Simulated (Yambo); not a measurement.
# Nb2N (P-3m1) in Yambo: further runs

Runs on Nb2N. Level: LDA. Tasks: optical spectrum, energy-loss spectrum.

All numbers are computed with Yambo 5.3.0; they aren't measurements. Logs are shortened: lines on timing, memory, paths and dates and some standing lists are left out, and cuts for length are marked.

**1. The crystal as given**

It takes space group P-3m1 (No. 164, trigonal). Conventional cell: a = 3.157 Å, b = 3.157 Å, c = 4.857 Å, α = 90.00°, β = 90.00°, γ = 120.00°. Nb (site symmetry 3m) is surrounded by 3 N at 2.18 Å. N (site symmetry -3m) is surrounded by 6 Nb at 2.18 Å.

The cell comes from a database or a generator and needn't be the stable form of this composition.

**2. Optical spectrum, LDA**

optics5.in

```
optics
chi
tddft
Chimod= "LRC"
% BndsRnXd
 1 | 31 |
%
NGsBlkXd= 2 Ry
% LongDrXd
 1 | 0 | 0 |
%
% QpntsRXd
 1 | 1 |
%
% EnRngeXd
 0 | 15 | eV
%
% DmRngeXd
 0.2 | 0.2 | eV
%
ETStpsXd= 200
LRC_alpha= -0.3
```

scf.in

```
&CONTROL
  calculation = 'scf'
  prefix = 'pwscf'
  outdir = './tmp'
  pseudo_dir = './pseudo'
/
&SYSTEM
  ibrav = 0
  A = 3.15742006
  nat = 3
  ntyp = 2
  ecutwfc = 59
  nbnd = 23
  occupations = 'smearing'
  smearing = 'fd'
  degauss = 0.00367493
  force_symmorphic = .true.
/
&ELECTRONS
  conv_thr = 6d-10
  electron_maxstep = 120
  mixing_beta = 0.5
/
ATOMIC_SPECIES
Nb    92.9064 Nb.upf
N     14.0070 N.upf
CELL_PARAMETERS alat
   1.0000000001    0.0000000000    0.0000000000
  -0.5000000000    0.8660254039    0.0000000000
   0.0000000000    0.0000000000    1.5381839944
ATOMIC_POSITIONS alat
Nb     0.0000000000    0.5773502693    1.1499155906
Nb     0.5000000001    0.2886751346    0.3882684039
N      0.0000000000    0.0000000000    0.7690919972
K_POINTS automatic
12 12 6 0 0 0
```

nscf.in

```
&CONTROL
  calculation = 'nscf'
  prefix = 'pwscf'
  outdir = './tmp'
  pseudo_dir = './pseudo'
/
&SYSTEM
  ibrav = 0
  A = 3.15742006
  nat = 3
  ntyp = 2
  ecutwfc = 59
  nbnd = 41
  occupations = 'smearing'
  smearing = 'fd'
  degauss = 0.00367493
  force_symmorphic = .true.
/
&ELECTRONS
  conv_thr = 1d-08
  diago_full_acc = .true.
  diago_thr_init = 1d-06
/
ATOMIC_SPECIES
Nb    92.9064 Nb.upf
N     14.0070 N.upf
CELL_PARAMETERS alat
   1.0000000001    0.0000000000    0.0000000000
  -0.5000000000    0.8660254039    0.0000000000
   0.0000000000    0.0000000000    1.5381839944
ATOMIC_POSITIONS alat
Nb     0.0000000000    0.5773502693    1.1499155906
Nb     0.5000000001    0.2886751346    0.3882684039
N      0.0000000000    0.0000000000    0.7690919972
K_POINTS automatic
9 9 6 0 0 0
```

Potentials or basis: PseudoDojo 0.4.1 SR LDA standard.

Launch:

```sh
$ OMP_NUM_THREADS=1 pw.x -in scf.in > scf.out
$ OMP_NUM_THREADS=1 pw.x -in nscf.in > nscf.out
$ cd tmp/pwscf.save; p2y; mv SAVE ../..; cd ../..
$ OMP_NUM_THREADS=1 yambo
$ OMP_NUM_THREADS=1 yambo -F optics5.in -J optics5 -C optics5_out
```

Yambo's report:

```text
[... sections 02.01 to 02.04 as in the set-up run ...]

[... 5 lines left out ...]
  [X] Bosonic    Temperature                        :  0.258606E-1   300.100    [eV K]
  [X] Finite Temperature mode                       : yes
  [X] El. density                                   :  0.73931E+24 [cm-3]
  [X] Fermi Level                                   :  17.77032 [eV]

  [X] === Gaps and Widths ===
  [X] Conduction Band Min                           :  17.77032 [eV]
  [X] Valence Band Max                              :  17.77032 [eV]
  [X] Filled Bands                                  :  15
  [X] Metallic Bands                                :  16  18
  [X] Empty Bands                                   :   19   41

  [X] === Metallic Characters ===
  [X] N of el / N of met el                         :  31.00000   1.02927
  [X] Average metallic occ.                         :  0.085772

  [WARNING] [X] Metallic system

 [03] Transferred momenta grid and indexing
 ==========================================

 IBZ Q-points                                      :   62
 BZ  Q-points                                      :   486

 K/Q-points units:
 rlu = crystal or reduced units; cc = cartesian coordinates; iku = interal k-units

 Q [ 1]         [rlu]:  0.000000  0.000000  0.000000
 Q [ 2]         [rlu]:  0.000000  0.000000  0.166667
 Q [ 3]         [rlu]:  0.000000  0.000000  0.333333
 Q [ 4]         [rlu]:  0.000000  0.000000 -0.500000
 Q [ 5]         [rlu]: -0.22691E-18  0.11111       0.0000
 Q [ 6]         [rlu]: -0.22691E-18  0.11111      0.16667
 Q [ 7]         [rlu]: -0.22691E-18  0.11111      0.33333
 Q [ 8]         [rlu]: -0.22691E-18  0.11111     -0.50000
 Q [ 9]         [rlu]: -0.45383E-18  0.22222       0.0000
 Q [10]         [rlu]: -0.45383E-18  0.22222      0.16667
 Q [11]         [rlu]: -0.45383E-18  0.22222      0.33333
 Q [12]         [rlu]: -0.45383E-18  0.22222     -0.50000
 Q [13]         [rlu]: -0.68074E-18  0.33333       0.0000
 Q [14]         [rlu]: -0.68074E-18  0.33333      0.16667
 Q [15]         [rlu]: -0.68074E-18  0.33333      0.33333
[... 33 lines left out ...]
 Q [49]         [rlu]: -0.22691E-18  0.11111     -0.16667
 Q [50]         [rlu]: -0.22691E-18  0.11111     -0.33333

 Remaining 12 points informations can be written running with -fatlog

 [WARNING] [Xd] User bands 1-31 break level degeneracy

 [04] Dipoles
 ============

  [04.01] Setup: observables and procedures
  =========================================

  [WF-Oscillators/G space/Transverse up loader] Normalization (few states)  min/max  :  0.83921E-17   1.0000

  [WR./optics5//ndb.dipoles]------------------------------------------------------
   Brillouin Zone Q/K grids (IBZ/BZ)                :    62   486    62   486
   RL vectors                                       :  2803 [WF]
   Fragmentation                                    : yes
   Electronic Temperature                           :  300.1000 [K]
   Bosonic    Temperature                           :  300.1000 [K]
   DIP band range                                   :   1  31
   DIP band range limits                            :  18  16
   DIP e/h energy range                             : -1.000000 -1.000000 [eV]
   RL vectors in the sum                            :  2803
   [r,Vnl] included                                 : yes
   Bands ordered                                    : yes
   Direct v evaluation                              : no
   Approach used                                    : G-space v
   Dipoles computed                                 : R V P [G-space]
   Wavefunctions                                    : Slater exchange(X)+Perdew & Wang(C)

  [WARNING] [r,Vnl^pseudo] included in position and velocity dipoles.

  [WARNING] In case H contains other non local terms, these are neglected

 [05] Optics
 ===========

 [X-CG] R(p) Tot o/o(of R):   13493  121808     100

 [WARNING] The system is a metal but Drude term not included.
```

Run time: 3.1 min. Hardware: 1 thread of Intel Xeon at 2.50GHz (Skylake/Cascade Lake), shared host; peak memory 0.41 GiB.

Results:

```
Band gap on the k mesh, mean-field level : none (metal or under the smearing width)
```

Dielectric function (along the field direction of the input):
| energy (eV) | real part | imaginary part |
| --- | --- | --- |
| 0.30 | -65.17 | 79.74 |
| 0.68 | -19.45 | 75.55 |
| 1.06 | -16.39 | 41.01 |
| 1.43 | -6.16 | 31.25 |
| 1.81 | -5.99 | 23.51 |
| 2.19 | -1.60 | 22.30 |
| 2.56 | -3.54 | 17.99 |
| 2.94 | -3.09 | 17.51 |
| 3.32 | -3.31 | 15.13 |
| 3.69 | -4.56 | 13.76 |
| 4.07 | -3.89 | 10.86 |
| 4.45 | -3.90 | 10.55 |
| 4.82 | -3.67 | 8.25 |
| 5.20 | -2.94 | 7.70 |
| 5.58 | -2.88 | 6.90 |
| 5.95 | -2.50 | 5.88 |
| 6.33 | -2.26 | 5.60 |
| 6.71 | -1.50 | 5.08 |
| 7.09 | -1.67 | 5.08 |
| 7.46 | -1.54 | 4.52 |
| 7.84 | -1.29 | 4.33 |
| 8.22 | -0.83 | 3.88 |
| 8.59 | -0.50 | 4.15 |
| 8.97 | -0.39 | 4.76 |
| 9.35 | -1.21 | 5.06 |
| 9.72 | -1.91 | 4.69 |
| 10.10 | -2.25 | 3.61 |
| 10.48 | -2.08 | 3.17 |
| 10.85 | -2.04 | 2.78 |
| 11.23 | -1.63 | 2.38 |
| 11.61 | -1.33 | 2.17 |
| 11.98 | -1.21 | 2.31 |
| 12.36 | -1.30 | 2.14 |
| 12.74 | -1.21 | 1.92 |
| 13.12 | -1.21 | 1.91 |
| 13.49 | -0.95 | 1.63 |
| 13.87 | -1.09 | 1.85 |
| 14.25 | -1.17 | 1.43 |
| 14.62 | -1.07 | 1.16 |
| 15.00 | -0.79 | 1.04 |

Caveat: the intraband (Drude) term of the metal is left out; the ground state has no gap, which makes the many-body step unreliable; the long-range kernel's strength is typed, not fitted to the crystal's screening; spectra need much finer meshes, so this one isn't converged; independent-particle spectra lack excitons.

**3. Optical spectrum, LDA**

optics6.in

```
optics
chi
Chimod= "HARTREE"
% BndsRnXd
 1 | 21 |
%
NGsBlkXd= 1 Ry
% LongDrXd
 1 | 1 | 1 |
%
% QpntsRXd
 1 | 1 |
%
% EnRngeXd
 0 | 10 | eV
%
% DmRngeXd
 0.1 | 0.1 | eV
%
ETStpsXd= 300
```

scf.in is that of step 2.

nscf.in is that of step 2.

Potentials or basis: PseudoDojo 0.4.1 SR LDA standard.

Launch:

```sh
$ OMP_NUM_THREADS=1 pw.x -in scf.in > scf.out
$ OMP_NUM_THREADS=1 pw.x -in nscf.in > nscf.out
$ cd tmp/pwscf.save; p2y; mv SAVE ../..; cd ../..
$ OMP_NUM_THREADS=1 yambo
$ OMP_NUM_THREADS=1 yambo -F optics6.in -J optics6 -C optics6_out
```

Yambo's report:

```text
[... sections 02.01 to 02.04 as in the set-up run ...]

[... 5 lines left out ...]
  [X] Bosonic    Temperature                        :  0.258606E-1   300.100    [eV K]
  [X] Finite Temperature mode                       : yes
  [X] El. density                                   :  0.73931E+24 [cm-3]
  [X] Fermi Level                                   :  17.77032 [eV]

  [X] === Gaps and Widths ===
  [X] Conduction Band Min                           :  17.77032 [eV]
  [X] Valence Band Max                              :  17.77032 [eV]
  [X] Filled Bands                                  :  15
  [X] Metallic Bands                                :  16  18
  [X] Empty Bands                                   :   19   41

  [X] === Metallic Characters ===
  [X] N of el / N of met el                         :  31.00000   1.02927
  [X] Average metallic occ.                         :  0.085772

  [WARNING] [X] Metallic system

 [03] Transferred momenta grid and indexing
 ==========================================

 IBZ Q-points                                      :   62
 BZ  Q-points                                      :   486

 K/Q-points units:
 rlu = crystal or reduced units; cc = cartesian coordinates; iku = interal k-units

 Q [ 1]         [rlu]:  0.000000  0.000000  0.000000
 Q [ 2]         [rlu]:  0.000000  0.000000  0.166667
 Q [ 3]         [rlu]:  0.000000  0.000000  0.333333
 Q [ 4]         [rlu]:  0.000000  0.000000 -0.500000
 Q [ 5]         [rlu]: -0.22691E-18  0.11111       0.0000
 Q [ 6]         [rlu]: -0.22691E-18  0.11111      0.16667
 Q [ 7]         [rlu]: -0.22691E-18  0.11111      0.33333
 Q [ 8]         [rlu]: -0.22691E-18  0.11111     -0.50000
 Q [ 9]         [rlu]: -0.45383E-18  0.22222       0.0000
 Q [10]         [rlu]: -0.45383E-18  0.22222      0.16667
 Q [11]         [rlu]: -0.45383E-18  0.22222      0.33333
 Q [12]         [rlu]: -0.45383E-18  0.22222     -0.50000
 Q [13]         [rlu]: -0.68074E-18  0.33333       0.0000
 Q [14]         [rlu]: -0.68074E-18  0.33333      0.16667
 Q [15]         [rlu]: -0.68074E-18  0.33333      0.33333
[... 33 lines left out ...]
 Q [49]         [rlu]: -0.22691E-18  0.11111     -0.16667
 Q [50]         [rlu]: -0.22691E-18  0.11111     -0.33333

 Remaining 12 points informations can be written running with -fatlog

 [04] Dipoles
 ============

  [04.01] Setup: observables and procedures
  =========================================

  [WF-Oscillators/G space/Transverse up loader] Normalization (few states)  min/max  :  0.45786E-16   1.0000

  [WR./optics6//ndb.dipoles]------------------------------------------------------
   Brillouin Zone Q/K grids (IBZ/BZ)                :    62   486    62   486
   RL vectors                                       :  2803 [WF]
   Fragmentation                                    : yes
   Electronic Temperature                           :  300.1000 [K]
   Bosonic    Temperature                           :  300.1000 [K]
   DIP band range                                   :   1  21
   DIP band range limits                            :  18  16
   DIP e/h energy range                             : -1.000000 -1.000000 [eV]
   RL vectors in the sum                            :  2803
   [r,Vnl] included                                 : yes
   Bands ordered                                    : yes
   Direct v evaluation                              : no
   Approach used                                    : G-space v
   Dipoles computed                                 : R V P [G-space]
   Wavefunctions                                    : Slater exchange(X)+Perdew & Wang(C)

  [WARNING] [r,Vnl^pseudo] included in position and velocity dipoles.

  [WARNING] In case H contains other non local terms, these are neglected

 [05] Optics
 ===========

 [X-CG] R(p) Tot o/o(of R):    4991   45648     100

 [WARNING] The system is a metal but Drude term not included.
```

Run time: 2.9 min. Hardware: 1 thread of Intel Xeon at 2.50GHz (Skylake/Cascade Lake), shared host; peak memory 0.35 GiB.

Results:

```yaml
Band_gap_on_the_k_mesh_mean-field_level: none (metal or under the smearing width)
```

Dielectric function (along the field direction of the input):
```tsv
energy (eV)	real part	imaginary part
0.27	53.98	17.67
0.60	41.49	19.12
0.94	26.05	41.92
1.27	9.23	29.84
1.61	11.60	26.02
1.94	4.49	23.28
2.27	4.96	20.00
2.61	-0.09	16.84
2.94	2.40	17.82
3.28	-0.77	17.00
3.61	-1.03	15.67
3.95	-3.27	11.98
4.28	-1.69	10.70
4.62	-4.76	10.38
4.95	-3.85	9.19
5.28	-4.65	8.29
5.62	-4.48	6.46
5.95	-4.92	5.32
6.29	-4.70	4.41
6.62	-3.38	2.65
6.96	-2.51	3.18
7.29	-2.73	3.00
7.63	-2.43	2.85
7.96	-2.26	2.43
8.29	-1.38	2.54
8.63	-1.72	2.47
8.96	-1.47	2.67
9.30	-2.12	2.68
9.63	-2.39	2.07
10.00	-2.70	1.36
```

Caveat: the intraband (Drude) term of the metal is left out; the ground state has no gap, which makes the many-body step unreliable; spectra need much finer meshes, so this one isn't converged; these spectra lack excitons.

[end of part 1 of 2]
